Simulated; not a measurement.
The cell is a measured one (Crystallography Open Database entry 4030485); the temperature and pressure of the measurement aren't taken into account, and nothing was relaxed. The listed cell was then made from it by scaling, straining or moving an atom.

Ba$_{2}$HN: DFT, PBEsol, PAW with the program's default frozen-core files, scalar-relativistic. What sets it apart from a plain run of this crystal: equal xy, yz and zx engineering shear strains of -2 %.

Command: `dft run input.yaml --threads 1 --pin off --max-ram 4096MiB --backend cpu --events-out ev --progress --plain --runs-dir out` The run took 24 s on 1 thread of Intel(R) Xeon(R) Platinum 8488C (Sapphire Rapids) (shared host), peak memory 0.81 GiB.

```yaml
crystal:
  lattice:
    - [1.9330683102, 1.0737663037, 6.7992479332]
    - [-2.0929324364, 1.1140263111, 6.8395079407]
    - [-0.0450658738, -2.3927226148, 6.8542441262]
  atoms:
    - { symbol: Ba, position: [0.24004, 0.24004, 0.24004] }
    - { symbol: Ba, position: [0.75996, 0.75996, 0.75996] }
    - { symbol: H, position: [0.0, 0.0, 0.0] }
    - { symbol: "N", position: [0.5, 0.5, 0.5] }
kpoints:
  mp_grid: { grid: [9, 9, 9] }
scf:
  occupations: { method: fermi_dirac, width: 0.01 }
hamiltonian:
  xc: pbesol
  pseudopotentials: { kind: paw }
output:
  forces: true
  stress: true
  eigenvalues: true
  efg: { contact_densities: true }
```

Output (standing set-up lines are left out):

```
basis.fft_grid_basis auto: the FFT boxes are laid along the combinations [[1, 0, -1], [-1, 1, 0], [1, 0, 0]] of the cell's own vectors, 3.992, 4.026 and 7.150 Å long. The dense box has 27×27×48 points. Along the cell's own vectors, as sized, it would have 48×50×50, 3.43 times as many. basis.fft_grid_basis: typed keeps the cell's own vectors: state it where this run's energies or levels are differenced outside the engine with another run's, or held beside a run that keeps those vectors.
Crystal: 4 atoms, lattice volume = 95.859 Å³
Basis set: ecut = 420 eV, 1877 PW (Γ), FFT grids on a1−a3, −a1+a2, a1, exchange–correlation on 54×54×96 points (8 copies of the dense FFT grid, shifted against one another)
Symmetry: 2 space group operations
Space group: P-1 (ITA 2), of the structure as read, at distance tolerance 4.6e-5 Å
k-points: 365 of 729
SCF iter   1: F=—  HF=-12121.637495 eV  |F-HF|=—  |Δ(HF+E_count)|=         —  Δρ=9.10e-3  dr2=1.06e-1  ethr=1.77e-3  ⟨swp⟩=7.5  Hψ=38876  notcnv=0
preconditioner: auto → Resta (q_TF=auto, 2.195 Å⁻¹)  ε∞=3.7  [insulator: Δε(μ)=0.803 eV  Ē_g=10.763 eV  σ=0.010 eV  W_gap=1.00  n_scr=20 (ndim 8)  ℏωp=17.8 eV  f_vac=0.000  D(μ)=0.00/eV (n_scr^D=0)  ε∞_Penn≈3.7]
SCF iter   2: F=—  HF=-12121.627019 eV  |F-HF|=—  |Δ(HF+E_count)|=   1.05e-2  Δρ=5.99e-3  dr2=4.49e-2  ethr=4.08e-4  ⟨swp⟩=2.6  Hψ=12691  notcnv=0
SCF iter   3: F=—  HF=-12121.619986 eV  |F-HF|=—  |Δ(HF+E_count)|=   7.03e-3  Δρ=1.42e-3  dr2=1.87e-3  ethr=1.73e-4  ⟨swp⟩=2.3  Hψ=9337  notcnv=0
SCF iter   4: F=—  HF=-12121.620044 eV  |F-HF|=—  |Δ(HF+E_count)|=   5.82e-5  Δρ=2.65e-4  dr2=7.05e-5  ethr=7.17e-6  ⟨swp⟩=2.1  Hψ=9153  notcnv=0
SCF iter   5: F=—  HF=-12121.620081 eV  |F-HF|=—  |Δ(HF+E_count)|=   3.70e-5  Δρ=9.10e-5  dr2=7.98e-6  ethr=2.71e-7  ⟨swp⟩=3.0  Hψ=10359  notcnv=0
SCF iter   6: F=—  HF=-12121.620087 eV  |F-HF|=—  |Δ(HF+E_count)|=   6.69e-6  Δρ=1.37e-5  dr2=3.66e-7  ethr=3.07e-8  ⟨swp⟩=2.8  Hψ=11078  notcnv=0
SCF iter   7: F=-12121.620088 eV  HF=-12121.620088 eV  |F-HF|=9.22e-9  |Δ(HF+E_count)|=   2.12e-7  Δρ=3.30e-6  dr2=2.13e-8  ethr=3.85e-10  ⟨swp⟩=5.4  Hψ=29170  notcnv=0
SCF 1 converged in 7 iterations: F = -12121.620088 eV  dr2 = 2.13e-8
  greatest PAW one-centre occupation: 0.956 electrons in one spin orbital (limit 2), on the Ba atom at site 1 (counted from 0), in its partial waves of l = 0
SCF converged after 7 iterations
Free energy (F): -12121.620088 eV
Harris-Foulkes:  -12121.620088 eV  (|F-HF|=9.22e-9)
Internal energy: -12121.620088 eV  (E = F + TS)
E sigma→0 (E₀):  -12121.620088 eV
Fermi energy:    8.166491 eV
--- Per-component energies (eV) ---
  E_band       = -82.587904
  E_kinetic    = 477.843438
  E_local      = -902.380196  (includes V_loc(G=0)·N_el)
  E_nonlocal   = 164.145789
  E_hartree    = 314.841109
  E_xc         = -402.445147
  E_vxc        = -359.246421  (∫ρ·V_xc dr)
  E_paw        = -10403.100199  (= ΣΔE_a)
  E_vpaw       = -92.633528  (= ΣTr[D̂ρ^β])
  E_aug_tail   = -0.000968  (compensation charges beyond the density's cutoff)
  E_ewald      = -1370.854878
  E_core_change = 0.330965  (= ΣΔE_core)
  E_smearing   = -0.000000  (= −TS)
  E_closure    = 0.000000  (closes the sum)
  Σ components = -12121.620088   (vs F -12121.620088, Δ=0.00e0)
--- Forces (eV/Å), atoms counted from 1 ---
  atom   1  Ba     0.02290798     0.04256324    -0.20881895
  atom   2  Ba    -0.02290798    -0.04256324     0.20881895
  atom   3  H      0.00000000     0.00000000     0.00000000
  atom   4  N      0.00000000     0.00000000     0.00000000
  max |Σ_I F_I| component: 0.00e0 eV/Å
--- Stress (GPa, compression-positive) ---
       -1.942813       0.515069       0.591777
        0.515069      -1.984088       0.574340
        0.591777       0.574340      -1.480185
  P = ⅓ Tr σ = -1.8024 GPa (-18.024 kbar)
--- PAW observables at the nuclei: V_zz in 10²¹ V/m², potentials from the cell's mean, atoms counted from 1 ---
  atom   1  Ba V_zz =    +3.859033   η = 0.9965   by run symmetry: allowed
            electrostatic potential = -9623.478379 V   contact ρ = 2062654.970222 e/Å³
  atom   2  Ba V_zz =    +3.859033   η = 0.9965   by run symmetry: allowed
            electrostatic potential = -9623.478379 V   contact ρ = 2062654.970222 e/Å³
  atom   3  H  V_zz =    +0.034476   η = 0.3786   by run symmetry: allowed
            electrostatic potential = -44.862402 V   contact ρ = 2.491136 e/Å³
  atom   4  N  V_zz =    -0.885755   η = 0.4047   by run symmetry: allowed
            electrostatic potential = -517.215562 V   contact ρ = 1407.310033 e/Å³
--- Band table (eV; the first three rows and the last of 365) ---
  k-point 0: bands = ["-19.2602", "-19.0832", "-5.7669", "-4.0667", "-4.0046", "-3.9456", "-3.9144", "-3.8974", "-2.2699", "4.7395", "6.0820", "6.9151", "6.9889", "10.7179", "10.8586", "11.0961", "11.2720"]
  k-point 1: bands = ["-19.2424", "-19.0756", "-5.7263", "-4.2136", "-4.0970", "-4.0532", "-3.9406", "-3.9245", "-2.1715", "4.7292", "6.2853", "6.9916", "7.1059", "10.3224", "10.8175", "11.0971", "11.2915"]
  k-point 2: bands = ["-19.1952", "-19.0578", "-5.6523", "-4.5676", "-4.3852", "-4.1576", "-3.9877", "-3.9668", "-2.0691", "4.8431", "6.6785", "7.1191", "7.2049", "9.8350", "10.2604", "10.9945", "11.6295"]
  k-point 364: bands = ["-19.0851", "-19.0330", "-5.8038", "-4.9859", "-4.4585", "-4.3638", "-4.1992", "-4.1001", "-2.1583", "5.1406", "6.7672", "7.2706", "7.6894", "8.9552", "9.9820", "10.9382", "12.1342"]
```
